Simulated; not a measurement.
Runs of the program on SrAs2Pd2. Symmetry: I4/mmm, No. 139, tetragonal system. The conventional cell has a = 4.398 Å, b = 4.398 Å, c = 10.309 Å, α = 90.00°, β = 90.00°, γ = 90.00°. Pd (site symmetry -4m2) has 4 As at 2.56 Å as nearest neighbours. Around Sr (site symmetry 4/mmm) lie 8 As at 3.36 Å and 8 Pd at 3.39 Å. As (site symmetry 4mm) has 1 As at 2.55 Å and 4 Pd at 2.56 Å as nearest neighbours. The cell is a database's computed one.

```csv
level,pressure (GPa),relaxed volume (Å³/atom)
revPBE+D4,0.0,19.64
revPBE+D3(BJ),0.0,19.05
BLYP+D4,0.0,20.40
BLYP+D3(BJ),0.0,(a)
```

Alike in all rows: task relaxation of cell and atoms; potentials or basis built-in PAW; no spin polarisation; cell relaxed; k mesh 9 × 9 × 9; cutoff (eV) 420; smearing fermi-dirac 0.05 eV.

Task: Estimate the missing entries.

Result: (a) 19.57.

Caveats: the plane-wave basis is chosen anew once the cell has moved, so the energies of steps on either side of that aren't comparable; the PAW data sets come from PBE, with cores solved anew for the run's functional, which leaves a small shift of forces and pressure; pairwise dispersion overbinds metals, which lowers pressure and volume (some runs).

Runs at the PBE level aren't shown here.

Wall-clock times with 5 atoms in the input: BLYP+D4 cell relaxation, 24 s; revPBE+D4 cell relaxation, 24 s; revPBE+D3(BJ) cell relaxation, 25 s; BLYP+D3(BJ) cell relaxation, 28 s. They ran on 2 threads of AMD EPYC 7R13 (Zen 3). This isn't a like-for-like benchmark. The hosts were shared, and the program was a development build.
